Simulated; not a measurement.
Calculated with an electronic-structure code: HfSi, vacancy hop by nudged elastic band

input.yaml:

```yaml
crystal:
  lattice:
    - [6.906279, 0.0, 0.0]
    - [0.0, 7.562922, 0.0]
    - [0.0, 0.0, 5.2361]
  atoms:
    - { symbol: Si, position: [0.03887034, 0.1255378, 0.63113531] }
    - { symbol: Si, position: [0.45752458, 0.3721834, 0.12858912] }
    - { symbol: Si, position: [0.54298122, 0.12760525, 0.87389392] }
    - { symbol: Si, position: [0.95759947, 0.37919571, 0.3676775] }
    - { symbol: Hf, position: [0.17858775, 0.12005991, 0.12478979] }
    - { symbol: Hf, position: [0.32103103, 0.37569953, 0.62403751] }
    - { symbol: Hf, position: [0.67815031, 0.12320454, 0.37711138] }
    - { symbol: Hf, position: [0.82328529, 0.37397324, 0.87480148] }
    - { symbol: Si, position: [0.03837724, 0.62975127, 0.62698151] }
    - { symbol: Si, position: [0.45799454, 0.87609202, 0.12590332] }
    - { symbol: Si, position: [0.54416955, 0.62341992, 0.86950932] }
    - { symbol: Hf, position: [0.18227531, 0.62430427, 0.12529938] }
    - { symbol: Hf, position: [0.32235848, 0.87593469, 0.62771671] }
    - { symbol: Hf, position: [0.682166, 0.62438974, 0.37751309] }
    - { symbol: Hf, position: [0.82090437, 0.87796978, 0.87523502] }
kpoints:
  mp_grid: { grid: [2, 2, 3] }
magnetization:
  spin_polarized: false
scf:
  occupations: { method: gaussian, width: 0.1 }
hamiltonian:
  pseudopotentials: { kind: paw }
  xc: pbe
basis:
  ecutwfc: 420
neb:
  images: 5
  relax_end_points: true
  climbing: true
  f_tol: 0.05
  max_iterations: 40
  order_check: false
  final_atoms:
    - { symbol: Si, position: [-0.03695154, -0.12635146, 0.37217722] }
    - { symbol: Si, position: [0.45752458, 0.3721834, 0.12858912] }
    - { symbol: Si, position: [0.54298122, 0.12760525, 0.87389392] }
    - { symbol: Si, position: [0.95759947, 0.37919571, 0.3676775] }
    - { symbol: Hf, position: [0.17858775, 0.12005991, 0.12478979] }
    - { symbol: Hf, position: [0.32103103, 0.37569953, 0.62403751] }
    - { symbol: Hf, position: [0.67815031, 0.12320454, 0.37711138] }
    - { symbol: Hf, position: [0.82328529, 0.37397324, 0.87480148] }
    - { symbol: Si, position: [0.03837724, 0.62975127, 0.62698151] }
    - { symbol: Si, position: [0.45799454, 0.87609202, 0.12590332] }
    - { symbol: Si, position: [0.54416955, 0.62341992, 0.86950932] }
    - { symbol: Hf, position: [0.18227531, 0.62430427, 0.12529938] }
    - { symbol: Hf, position: [0.32235848, 0.87593469, 0.62771671] }
    - { symbol: Hf, position: [0.682166, 0.62438974, 0.37751309] }
    - { symbol: Hf, position: [0.82090437, 0.87796978, 0.87523502] }
```

Launch command:

```bash
dft run input.yaml --threads 4 --pin off --max-ram 8192MiB --backend cpu --events-out ev --progress --plain --runs-dir out
```

Origin of the cell: a database entry, scaled a little.

The cell is 1×2×1 cells of HfSi with one Si taken out; atom 1 (Si) hops into the empty site, 2.40 Å away before the end points are relaxed. All atoms were shaken by about 0.02 Å first.

Output (shortened):

```
SCF iter   1: F=—  HF=-130231.821087 eV  Δρ=4.06e-3  dr2=8.02e-2  defer=19
SCF iter   2: F=—  HF=-130231.812008 eV  Δρ=2.26e-3  dr2=1.90e-2  defer=24
SCF iter   3: F=—  HF=-130231.809392 eV  Δρ=4.91e-4  dr2=1.02e-3  defer=24
[… 3 lines left out …]
SCF iter   7: F=—  HF=-130231.809206 eV  Δρ=1.05e-5  dr2=6.24e-7  defer=24
SCF iter   8: F=—  HF=-130231.809206 eV  Δρ=5.92e-6  dr2=1.61e-7
SCF iter   9: F=-130231.809206 eV  HF=-130231.809206 eV  Δρ=3.66e-6  dr2=5.49e-8
NEB iter   1: max|band force component| = 1.407e0 eV/Å  barrier→ = 1.2730 eV  barrier← = 1.2730 eV  Δτ_max = 0.1968 Å  (69 SCF iters)
NEB iter   2: max|band force component| = 1.172e0 eV/Å  barrier→ = 0.9945 eV  barrier← = 0.9945 eV  Δτ_max = 0.0973 Å  (48 SCF iters)
NEB iter   3: max|band force component| = 1.572e-1 eV/Å  barrier→ = 0.9014 eV  barrier← = 0.9014 eV  CI = image 3  Δτ_max = 0.0185 Å  (42 SCF iters)
NEB iter   4: max|band force component| = 5.643e-2 eV/Å  barrier→ = 0.8949 eV  barrier← = 0.8949 eV  CI = image 3  Δτ_max = 0.0110 Å  (40 SCF iters)
NEB iter   5: max|band force component| = 1.637e-2 eV/Å  barrier→ = 0.8936 eV  barrier← = 0.8936 eV  CI = image 3  Δτ_max = 0.0000 Å  (30 SCF iters)
--- NEB band (7 images, 5 band iterations, 229 SCF iterations, 73 more in tests of the images' electronic states and relaxations of end points) ---
  forward barrier  = 0.893599 eV
  backward barrier = 0.893604 eV
  lagrangian_above_aufbau_ev (what the smearing adds, to first order; not taken off the barriers): saddle image -0.019501 eV, end points -0.024792 and -0.024849 eV
  climbing image's point = of an order that was not read
  energies are F+E_penalty+E_count in eV, relative to image 0
  image     s (Å)  Δ vs image 0  max|band force component| (eV/Å)
      0    0.0000      0.000000                                 —
      1    0.3806      0.224131                          1.301e-2
      2    0.7610      0.671490                          1.637e-2
  *   3    1.1413      0.893599                          1.582e-2
      4    1.5215      0.671769                          1.619e-2
      5    1.9018      0.224578                          1.297e-2
      6    2.2822     -0.000006                                 —
```

The converged band:

| image | path over all atoms (Å) | ΔF (eV) | Si x | y | z (Å) |
| --- | --- | --- | --- | --- | --- |
| 0 | 0.00 | 0.000 | 0.26 | 0.88 | 3.26 |
| 1 | 0.38 | 0.224 | 0.18 | 0.62 | 3.04 |
| 2 | 0.76 | 0.671 | 0.09 | 0.32 | 2.82 |
| 3 | 1.14 | 0.894 | 0.00 | 0.00 | 2.62 |
| 4 | 1.52 | 0.672 | -0.08 | -0.32 | 2.41 |
| 5 | 1.90 | 0.225 | -0.17 | -0.62 | 2.20 |
| 6 | 2.28 | 0.000 | -0.25 | -0.87 | 1.98 |

Relaxed start, forces in eV/Å:

```xyz
15
Lattice="6.906 0.000 0.000 0.000 7.563 0.000 0.000 0.000 5.236" Properties=species:S:1:pos:R:3:forces:R:3 pbc="T T T" image=0
Si    0.260    0.875    3.258   -0.003   -0.001    0.000
Si    3.142    2.838    0.757   -0.001   -0.001    0.000
Si    3.739    0.956    4.525   -0.001   -0.001    0.000
Si    6.645    2.838    1.916    0.007    0.001    0.000
Hf    1.217    0.925    0.649    0.001    0.000   -0.001
Hf    2.213    2.838    3.303    0.003   -0.001    0.001
Hf    4.689    0.937    1.966    0.003    0.004    0.001
Hf    5.706    2.838    4.590   -0.002   -0.002   -0.002
Si    0.260    4.801    3.258   -0.005    0.001    0.001
Si    3.185    6.620    0.741   -0.002    0.001    0.001
Si    3.739    4.721    4.525   -0.002    0.000    0.000
Hf    1.217    4.751    0.649   -0.001    0.002   -0.001
Hf    2.265    6.620    3.272   -0.003    0.001   -0.003
Hf    4.689    4.740    1.966    0.005   -0.003    0.000
Hf    5.698    6.620    4.578    0.001    0.001    0.004
```

Highest image (3), forces in eV/Å:

```xyz
15
Lattice="6.906 0.000 0.000 0.000 7.563 0.000 0.000 0.000 5.236" Properties=species:S:1:pos:R:3:forces:R:3 pbc="T T T" image=3
Si    0.004    0.002    2.618    0.000    0.000    0.000
Si    3.133    2.858    0.716    0.001   -0.002    0.005
Si    3.754    0.965    4.485   -0.001    0.003   -0.001
Si    6.684    2.723    1.987    0.005   -0.007    0.016
Hf    1.209    0.947    0.495   -0.002    0.010   -0.004
Hf    2.202    2.854    3.281    0.005    0.001    0.001
Hf    4.594    0.979    1.928   -0.003    0.004   -0.012
Hf    5.739    2.838    4.589    0.002   -0.005   -0.004
Si    0.230    4.843    3.250   -0.005    0.007   -0.016
Si    3.160    6.601    0.751    0.001   -0.003    0.001
Si    3.781    4.708    4.520   -0.001    0.002   -0.005
Hf    1.175    4.729    0.647   -0.002    0.005    0.004
Hf    2.320    6.587    3.308    0.003   -0.004    0.012
Hf    4.712    4.713    1.955   -0.005   -0.001   -0.001
Hf    5.705    6.620    4.741    0.002   -0.010    0.004
```

Relaxed end, forces in eV/Å:

```xyz
15
Lattice="6.906 0.000 0.000 0.000 7.563 0.000 0.000 0.000 5.236" Properties=species:S:1:pos:R:3:forces:R:3 pbc="T T T" image=6
Si   -0.252   -0.872    1.978    0.001   -0.003    0.002
Si    3.176    2.846    0.712   -0.001   -0.002    0.001
Si    3.728    0.947    4.495    0.000    0.000   -0.001
Si    6.654    2.765    1.978    0.001    0.003    0.002
Hf    1.215    0.946    0.658    0.007    0.001   -0.004
Hf    2.225    2.827    3.271    0.001    0.000   -0.003
Hf    4.650    0.947    1.964   -0.004    0.000    0.003
Hf    5.698    2.814    4.588   -0.003    0.002    0.001
Si    0.267    4.728    3.321   -0.001    0.000   -0.001
Si    3.176    6.610    0.712   -0.001    0.002    0.001
Si    3.773    4.728    4.479    0.001    0.000    0.000
Hf    1.208    4.728    0.647    0.003    0.000    0.000
Hf    2.225    6.629    3.271    0.001    0.000   -0.003
Hf    4.701    4.728    1.934   -0.002    0.001   -0.001
Hf    5.698    6.642    4.588   -0.002   -0.004    0.002
```

Barrier of this path: 0.89 eV forwards, 0.89 eV backwards, after 5 band iterations.

Caveats: no moments, though an odd count or open d shells may carry them; no spin-orbit coupling, though heavy elements are present; the k mesh is coarse if the cell is a metal; a small cell with a neutral vacancy and no spin, whose shape can make like sites unlike; the cell is held at a rescaled volume, and strain moves barriers; the hop was drawn among near neighbours and need not be the easiest path; few images and a loose tolerance, and neither the top nor the ends were tested for their order.

The run took 7.9 min on 4 threads of Arm Neoverse V1 (shared host), peak memory 2.2 GiB, from the program's own first density.
